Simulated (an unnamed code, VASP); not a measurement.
Two plane-wave programs on TiSi

```xyz
2
Lattice="3.7989 0.0000 0.0000 0.0000 1.8067 2.1395 0.0000 -1.8067 2.1395" Properties=species:S:1:pos:R:3 pbc="T T T"
Ti    0.0000    0.0000    0.1919
Si    1.8995    0.0000    2.3819
```

The cell comes from a database or a generator and needn't be the stable form of this composition.

Alike in both runs: task single point; functional PBEsol; k mesh 7 × 10 × 10; occupations fermi-dirac, width 0.05 eV; no spin polarisation.

|  | VASP | unnamed code |
| --- | --- | --- |
| version | VASP 6.6.1 | unnamed code |
| potentials or method | VASP PAW PBE potentials, release 64 (Ti_sv, Si) | unnamed-code PAW |
| plane-wave cutoff (eV) | 520 | 420 |
| valence electrons in the cell | 16 | 16 |

|  | VASP | unnamed code | unnamed code less VASP |
| --- | --- | --- | --- |
| gap on the k mesh at the Fermi level (eV) | none | none | - |
| pressure (GPa) | -4.4 | -4.5 | -0.06 |
| largest component of the traceless stress (GPa) | 1.00 | 0.93 | -0.068 |
| rms of the force components (eV/Å) | 0.024 | 0.024 | -0.0002 |

Atom by atom the forces differ by 0.000 eV/Å (rms over components). A gap of «none» marks a metal or a gap that the smearing closes. The functional is the same, so the differences come from potentials, cutoffs and numerics.

Caveats: the PAW data sets were made with another functional, which shifts forces and pressure a little (VASP); the PAW data sets come from PBE, with cores solved anew for the run's functional, which leaves a small shift of forces and pressure (unnamed code).

How long it took:

|  | VASP | unnamed code |
| --- | --- | --- |
| wall time | not given | 5 s |
| run on | 1 core | 1 thread |
| processor | Intel Xeon Platinum 8488C (Sapphire Rapids) | Intel Xeon at 2.3 GHz |
| launch command | `mpirun -np 1 vasp_std > vasp.out` | `dft run input.yaml --threads 1 --pin off --max-ram 3584MiB --backend cpu --events-out ev --progress --plain --runs-dir out` |

Each run was timed once on a host shared with other jobs, which can slow it. A run may also have computed things that aren't shown. The unnamed code was a development build.
